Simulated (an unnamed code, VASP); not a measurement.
## MgSe: VASP beside the unnamed code

```
Mg Se
1.0
     0.00000    2.58098    2.58098
     2.58098    0.00000    2.58098
     2.58098    2.58098    0.00000
Mg Se
1 1
Direct
  0.00000 0.00000 0.00000
  0.25000 0.25000 0.25000
```

Alike in both runs: functional PBE; k mesh 8 × 8 × 8; no spin polarisation.

The unnamed code relaxed the structure, and its values are those at the end. VASP's run is a single point on that final structure, the one shown.

```csv
,VASP,unnamed code
version,VASP 6.6.1,unnamed code
potentials or method,"VASP PAW PBE potentials, release 64 (Mg, Se)","scalar-relativistic, plane waves, PAW"
plane-wave cutoff (eV),520,420
occupations,"gaussian, width 0.01 eV",fixed
valence electrons in the cell,8,26
```

The unnamed code gave:

```
gap on the k mesh at the Fermi level (eV) : 2.70
least direct gap on the mesh (eV)         : 4.48
```

Which values does VASP return?

gap on the k mesh at the Fermi level (eV): 2.68; least direct gap on the mesh (eV): 4.47.

The two sets of potentials don't hold the same shells in valence.

 A k mesh can miss the band edges. Expect the measured gap to be larger: semilocal functionals such as PBE lack the derivative discontinuity.

Cost of the runs:

- unnamed code: 36 s of wall time on 1 thread of an Arm Neoverse N1, started by `dft run input.yaml --threads 1 --pin off --max-ram 1228MiB --backend cpu --events-out ev --progress --plain --runs-dir out`.

Each run was timed once on a host shared with other jobs, which can slow it. The unnamed code's time covers its whole relaxation, of 8 steps. The unnamed code was a development build.
